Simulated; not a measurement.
Crystal: BeSe.

```
Se Be
1.0
     0.00000    2.53500    2.53500
     2.53500    0.00000    2.53500
     2.53500    2.53500    0.00000
Se Be
1 1
Direct
  0.75000 0.75000 0.75000
  0.00000 0.00000 0.00000
```

- Program: an electronic-structure code
- Task: relaxation of cell and atoms
- Functional: HSE06
- Potentials or basis: built-in PAW
- Cutoff: 420 eV (not typed: the program's choice for these potentials)
- k mesh: 5 × 5 × 5
- Occupations: fermi-dirac, width 0.05 eV
- Spin: no spin polarisation

At the start: volume 16.29 Å³/atom.

Problem. How do energy, volume and symmetry change on relaxing?

Solution. It ends after 5 steps and the volume is 17.07 Å³/atom (+4.8 %); space group F-43m (No. 216, to 0.05 Å).

The path:
```csv
step,energy change (eV),largest force (eV/Å),volume (Å³)
1,0.0000,0.0000,32.58
2,-0.0183,0.0000,33.80
3,-0.0191,0.0000,34.12
4,-0.0191,0.0000,34.14
5,-0.0193,0.0000,34.14
```

Final structure:
```
Se Be
1.0
     0.00000    2.57472    2.57472
     2.57472    0.00000    2.57472
     2.57472    2.57472    0.00000
Se Be
1 1
Direct
  0.75000 0.75000 0.75000
  0.00000 0.00000 0.00000
```

Caveat: the k mesh is coarse (spacing up to 0.43 Å⁻¹), so the values aren't converged, least of all with exact exchange; the plane-wave basis is chosen anew once the cell has moved, so the energies of steps on either side of that aren't comparable; the PAW data sets come from PBE, with cores solved anew for the run's functional, which leaves a small shift of forces and pressure.

A run of the HSE06 cell relaxation behind this (2 atoms in its input) needed 29 s on 2 threads of Arm Neoverse V2, with a peak memory of 0.72 GiB. The command was `dft run input.yaml --threads 2 --pin off --max-ram 5632MiB --backend cpu --events-out ev --progress --plain --runs-dir out`. The host was shared with other jobs. The program was a development build.
